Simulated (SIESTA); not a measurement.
Runs of SIESTA 5.4.2 on CuO (Tenorite). The structure is monoclinic, space group C2/c (No. 15). Conventional cell: a = 4.684 Å, b = 3.423 Å, c = 5.129 Å, α = 90.00°, β = 99.54°, γ = 90.00°. Around Cu (site symmetry -1) lie 4 O at 1.95 to 1.96 Å. Around O (site symmetry 2) lie 4 Cu at 1.95 to 1.96 Å. 

```tsv
task	level	potentials or basis	U	cell	k mesh	force tolerance	hubbard projector method	U from the first cycle	broadening (eV)	window from (eV)	energy shift	gap on the mesh (eV)	pressure (GPa)	largest force (eV/Å)
relaxation of cell and atoms	PBE	PseudoDojo 0.4 standard (PBE files), TZP (energy shift 0.01 Ry)	-	relaxed	10 × 10 × 5	0.01 eV/Å	-	-	-	-	0.01 Ry	none	0.0	0.01
density of states	PBEsol+U	PseudoDojo 0.4 standard (PBEsol files), DZP (energy shift 0.003 Ry; two zetas on semicore shells)	Cu d U = 6 eV	as given	8 × 8 × 4	-	1	yes	0.2 eV	-25 eV	0.003 Ry	none	-1.1	0.11
band structure	PBE	SG15 1.2 NC or PseudoDojo by element (PBE files), DZP (energy shift 0.002 Ry)	-	as given	10 × 10 × 5	-	-	-	-	-	0.002 Ry	none	(b)	0.02
band structure	PBE	PseudoDojo 0.4 standard (PBE files), SZ (energy shift 0.002 Ry)	-	as given	10 × 10 × 5	-	-	-	-	-	0.002 Ry	none	(a)	0.03
```

Alike in all rows: no spin polarisation; smearing fermi-dirac 0.05 eV; grid cutoff 800 Ry.

Problem. Estimate the missing entries.

Solution. (a) 16.9; (b) 8.8.

Caveats: the basis of atomic orbitals isn't converged, which shifts pressures, moduli and gaps; the run has no spin polarisation; semilocal functionals often make such compounds metallic where correlation or magnetic order opens a gap, which also shifts bond lengths (some runs); semicore shells carry a single zeta, which can move pressures by several GPa and volumes by a few percent (some runs); short orbitals over semicore shells can move pressures by several GPa (some runs); U without spin polarisation on a metal has little footing (some runs); the basis has no polarisation orbitals (some runs).

A k mesh can miss the band edges.

A gap of «none» marks a metal or a gap under the smearing width.

Not every run made on this cell is shown here.

Run times: 4 timed runs behind this (inputs of 4 atoms) took 18 s to 14 min of wall time each, on one thread of Arm Neoverse V1 or Arm Neoverse V2. Among them: PBE band structure (2 runs), 18 to 46 s each; PBE cell relaxation, 14 min. The times give a sense of scale, and aren't a controlled comparison. The hosts were shared, so the times are rough.
